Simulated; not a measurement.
Input file of a DFT run on Na2Au with the program:

```yaml
crystal:
  lattice:
    - [-3.8103139355, 3.8103139355, 2.8370537336]
    - [3.8103139355, -3.8103139355, 2.8370537336]
    - [3.8103139355, 3.8103139355, -2.8370537336]
  atoms:
    - { symbol: Na, position: [0.1735274078, 0.6735274078, 0.8470548157] }
    - { symbol: Na, position: [0.6735274078, 0.8264725922, 0.5] }
    - { symbol: Na, position: [0.8264725922, 0.3264725922, 0.1529451843] }
    - { symbol: Na, position: [0.3264725922, 0.1735274078, 0.5] }
    - { symbol: Au, position: [0.75, 0.75, 0.0] }
    - { symbol: Au, position: [0.25, 0.25, 0.0] }
basis:
  ecutwfc: 420
  ecutrho_ratio: 4
kpoints:
  mp_grid: { grid: [6, 6, 6] }
hamiltonian:
  xc: pbe
scf:
  occupations: { method: gaussian, width: 0.05 }
output:
  forces: true
  stress: true
  eigenvalues: true
  populations: true
magnetization:
  noncollinear: true
  spin_orbit: true
relax:
  f_tol: 0.01
  max_steps: 40
  cell: { stress_tol: 0.1, fix: [volume] }
```

Launched as:
```sh
dft run input.yaml --threads 4 --pin off --max-ram 7168MiB --backend cpu --events-out ev --progress --plain --runs-dir out
```

The chain of runs began from a cell as deposited in COD, expanded in volume.

Question: Predict the main results.

Answer: Energy lowered by 0.3 meV/atom, pressure -1.4 GPa, gap on the mesh zero (metallic) (PBE+SOC).

The output:

```
Pseudopotentials: kind: paw_fr
Pseudopotential: Na, paw_fr, valence charge 9, recommended cutoff 420 eV (normal), Na.paw#standard-fr
Pseudopotential: Au, paw_fr, valence charge 19, recommended cutoff 420 eV (normal), Au.paw#standard-fr
Crystal: 6 atoms, lattice volume = 164.759 Å³
Basis set: ecut = 420 eV, 3229 PW (Γ), exchange–correlation on 90×90×90 points (8 copies of the dense FFT grid, shifted against one another)
Bands: 90, of which v1, the nominal top of the filled ones, is band 74 counted from 1 (73 counted from 0)
Symmetry: 16 space group operations + 16 with time reversal
Magnetic group: BNS 140.542 (UNI 1202), of the structure as read, at distance tolerance 5.5e-5 Å
k-points: 30 of 216
Projection manifold: j_resolved (fully-relativistic pseudo-atomic orbitals)
Initial density: superposition of atomic densities (chi_scale 0.1, normalization cell, long waves kept (reshape's long-wave potential 0.03 eV rms))
Initial wavefunctions: pseudopotential atomic-orbital guess
Functional: x = pbe(κ = 0.804, μ = 0.21951), c = pbe(β = 0.06672)
```

```
SCF iter   1: F=—  HF=-32346.135699 eV  |F-HF|=—  |Δ(HF+E_count)|=         —  Δρ=2.36e-1  dr2=2.14e2  dr2_m=0.00e0 (ungated)  ethr=3.10e-3  |M|=0.00e0 ∫|m|=0.00e0 μB  |m|>n=0.0e0 m-floor=0.0e0 τ_xc=0.0e0  β_m=0.30  ⟨swp⟩=9.7  Hψ=6854  notcnv=0  defer=38
SCF iter   2: F=—  HF=-32323.505615 eV  |F-HF|=—  |Δ(HF+E_count)|=    2.26e1  Δρ=5.23e-2  dr2=1.05e1  dr2_m=0.00e0 (ungated)  ethr=3.10e-3  |M|=0.00e0 ∫|m|=0.00e0 μB  |m|>n=0.0e0 m-floor=0.0e0 τ_xc=0.0e0  β_m=0.33  ⟨swp⟩=3.2  Hψ=3225  notcnv=0  defer=282
SCF iter   3: F=—  HF=-32321.940341 eV  |F-HF|=—  |Δ(HF+E_count)|=    1.57e0  Δρ=2.89e-2  dr2=3.07e0  dr2_m=0.00e0 (ungated)  ethr=3.10e-3  |M|=0.00e0 ∫|m|=0.00e0 μB  |m|>n=0.0e0 m-floor=0.0e0 τ_xc=0.0e0  β_m=0.60  ⟨swp⟩=2.6  Hψ=2027  notcnv=0  defer=290
SCF iter   4: F=—  HF=-32321.052731 eV  |F-HF|=—  |Δ(HF+E_count)|=   8.88e-1  Δρ=1.10e-2  dr2=2.32e-1  dr2_m=0.00e0 (ungated)  ethr=3.10e-3  |M|=0.00e0 ∫|m|=0.00e0 μB  |m|>n=0.0e0 m-floor=0.0e0 τ_xc=0.0e0  β_m=0.68  ⟨swp⟩=3.5  Hψ=2635  notcnv=0  defer=282
SCF iter   5: F=—  HF=-32320.988995 eV  |F-HF|=—  |Δ(HF+E_count)|=   6.37e-2  Δρ=5.21e-3  dr2=5.00e-2  dr2_m=0.00e0 (ungated)  ethr=3.14e-4  |M|=0.00e0 ∫|m|=0.00e0 μB  |m|>n=0.0e0 m-floor=0.0e0 τ_xc=0.0e0  β_m=0.84  ⟨swp⟩=2.8  Hψ=2208  notcnv=0  defer=292
SCF iter   6: F=—  HF=-32320.984622 eV  |F-HF|=—  |Δ(HF+E_count)|=   4.37e-3  Δρ=1.00e-3  dr2=1.86e-3  dr2_m=0.00e0 (ungated)  ethr=6.75e-5  |M|=0.00e0 ∫|m|=0.00e0 μB  |m|>n=0.0e0 m-floor=0.0e0 τ_xc=0.0e0  β_m=0.92  ⟨swp⟩=2.0  Hψ=1611  notcnv=0  defer=292
SCF iter   7: F=—  HF=-32320.984750 eV  |F-HF|=—  |Δ(HF+E_count)|=   1.28e-4  Δρ=3.10e-4  dr2=2.14e-4  dr2_m=0.00e0 (ungated)  ethr=2.51e-6  |M|=0.00e0 ∫|m|=0.00e0 μB  |m|>n=0.0e0 m-floor=0.0e0 τ_xc=0.0e0  β_m=0.96  ⟨swp⟩=2.0  Hψ=1957  notcnv=0  defer=292
SCF iter   8: F=—  HF=-32320.984752 eV  |F-HF|=—  |Δ(HF+E_count)|=   2.01e-6  Δρ=1.19e-4  dr2=6.90e-5  dr2_m=0.00e0 (ungated)  ethr=2.90e-7  |M|=0.00e0 ∫|m|=0.00e0 μB  |m|>n=0.0e0 m-floor=0.0e0 τ_xc=0.0e0  β_m=0.98  ⟨swp⟩=2.0  Hψ=2191  notcnv=0  defer=292
SCF iter   9: F=—  HF=-32320.984740 eV  |F-HF|=—  |Δ(HF+E_count)|=   1.25e-5  Δρ=7.46e-5  dr2=3.31e-5  dr2_m=0.00e0 (ungated)  ethr=9.32e-8  |M|=0.00e0 ∫|m|=0.00e0 μB  |m|>n=0.0e0 m-floor=0.0e0 τ_xc=0.0e0  β_m=0.99  ⟨swp⟩=1.5  Hψ=1250  notcnv=0  defer=292
SCF iter  10: F=—  HF=-32320.984733 eV  |F-HF|=—  |Δ(HF+E_count)|=   7.15e-6  Δρ=2.43e-5  dr2=3.68e-6  dr2_m=0.00e0 (ungated)  ethr=4.47e-8  |M|=0.00e0 ∫|m|=0.00e0 μB  |m|>n=0.0e0 m-floor=0.0e0 τ_xc=0.0e0  β_m=0.99  ⟨swp⟩=2.0  Hψ=1524  notcnv=0  defer=292
...
SCF 1 converged in 12 iterations: F = -32320.984732 eV  dr2 = 9.50e-9
SCF 2 converged in 5 iterations: F = -32320.986378 eV  dr2 = 6.99e-8
SCF 3 converged in 6 iterations: F = -32320.986833 eV  dr2 = 3.20e-9
...
SCF iter   4: F=—  HF=-32320.986830 eV  |F-HF|=—  |Δ(HF+E_count)|=   6.38e-6  Δρ=2.41e-6  dr2=3.42e-9  dr2_m=0.00e0 (ungated)  ethr=3.82e-11  |M|=0.00e0 ∫|m|=0.00e0 μB  |m|>n=0.0e0 m-floor=0.0e0 τ_xc=0.0e0  β_m=0.65  ⟨swp⟩=2.0  Hψ=1733  notcnv=0
SCF iter   5: F=—  HF=-32320.986831 eV  |F-HF|=—  |Δ(HF+E_count)|=   6.89e-8  Δρ=7.96e-7  dr2=5.47e-10  dr2_m=0.00e0 (ungated)  ethr=4.63e-12  |M|=0.00e0 ∫|m|=0.00e0 μB  |m|>n=0.0e0 m-floor=0.0e0 τ_xc=0.0e0  β_m=0.82  ⟨swp⟩=2.1  Hψ=1694  notcnv=0
SCF iter   6: F=-32320.986831 eV  HF=-32320.986831 eV  |F-HF|=8.00e-11  |Δ(HF+E_count)|=  6.40e-10  Δρ=3.29e-7  dr2=1.02e-10  dr2_m=0.00e0 (ungated)  ethr=1.00e-12  |M|=0.00e0 ∫|m|=0.00e0 μB  |m|>n=0.0e0 m-floor=0.0e0 τ_xc=0.0e0  ⟨swp⟩=5.4  Hψ=4426  notcnv=0
SCF 4 converged in 6 iterations: F = -32320.986831 eV  dr2 = 1.02e-10
```

```
SCF converged after 6 iterations
Magnetization: |M| = 0.0000 μB,  M = (+0.0000, +0.0000, +0.0000) μB
Absolute magnetization: 0.0000 μB (∫|m|)
  site 0: m = (+0.0000, +0.0000, +0.0000) μB, |m| = 0.0000 μB  (R = 1.30 Å)
  site 1: m = (+0.0000, +0.0000, +0.0000) μB, |m| = 0.0000 μB  (R = 1.30 Å)
  site 2: m = (+0.0000, +0.0000, +0.0000) μB, |m| = 0.0000 μB  (R = 1.30 Å)
  site 3: m = (+0.0000, +0.0000, +0.0000) μB, |m| = 0.0000 μB  (R = 1.30 Å)
  site 4: m = (+0.0000, +0.0000, +0.0000) μB, |m| = 0.0000 μB  (R = 1.17 Å)
  site 5: m = (+0.0000, +0.0000, +0.0000) μB, |m| = 0.0000 μB  (R = 1.17 Å)
Free energy (F): -32320.986831 eV
E sigma→0 (E₀):  -32320.985285 eV
Entropy (-TS):   -0.003092 eV (-0.515 meV/atom)
Fermi energy:    5.798205 eV
--- Forces (eV/Å), atoms counted from 1 ---
  atom   1  Na     0.00170223     0.00170223     0.00000000
  atom   2  Na    -0.00170223     0.00170223     0.00000000
  atom   3  Na    -0.00170223    -0.00170223     0.00000000
  atom   4  Na     0.00170223    -0.00170223     0.00000000
  atom   5  Au     0.00000000     0.00000000     0.00000000
  atom   6  Au     0.00000000     0.00000000     0.00000000
--- Stress (GPa, compression-positive) ---
       -1.448179       0.000000       0.000000
        0.000000      -1.448179       0.000000
        0.000000       0.000000      -1.416191
  P = ⅓ Tr σ = -1.4375 GPa (-14.375 kbar)
--- Relaxed structure (3 steps of the walk, 3 accepted, 1 SCFs on fresh bases) ---
  F+E_penalty+E_count = -32320.98683055 eV   max|allowed force component| = 1.702e-3 eV/Å   (the final SCF, on the basis selected at the relaxed cell)
  cell:  # Å, volume = 164.7590 Å³
    - [-3.81840, 3.81840, 2.82505]
    - [3.81840, -3.81840, 2.82505]
    - [3.81840, 3.81840, -2.82505]
  atoms:
    - { symbol: Na, position: [0.17543, 0.67543, 0.85085] }
    - { symbol: Na, position: [0.67543, 0.82457, 0.5] }
    - { symbol: Na, position: [0.82457, 0.32457, 0.14915] }
    - { symbol: Na, position: [0.32457, 0.17543, 0.5] }
    - { symbol: Au, position: [0.75000, 0.75000, 0.00000] }
    - { symbol: Au, position: [0.25000, 0.25000, 0.00000] }
--- Löwdin populations: 6 sites ---
  site symbol       q [e]
     0     Na      8.7764
     1     Na      8.7764
     2     Na      8.7764
     3     Na      8.7764
     4     Au     19.2451
     5     Au     19.2451
```

It ran for 87 s on 4 threads of Arm Neoverse V1, with other jobs on the host, peak memory 1.3 GiB.
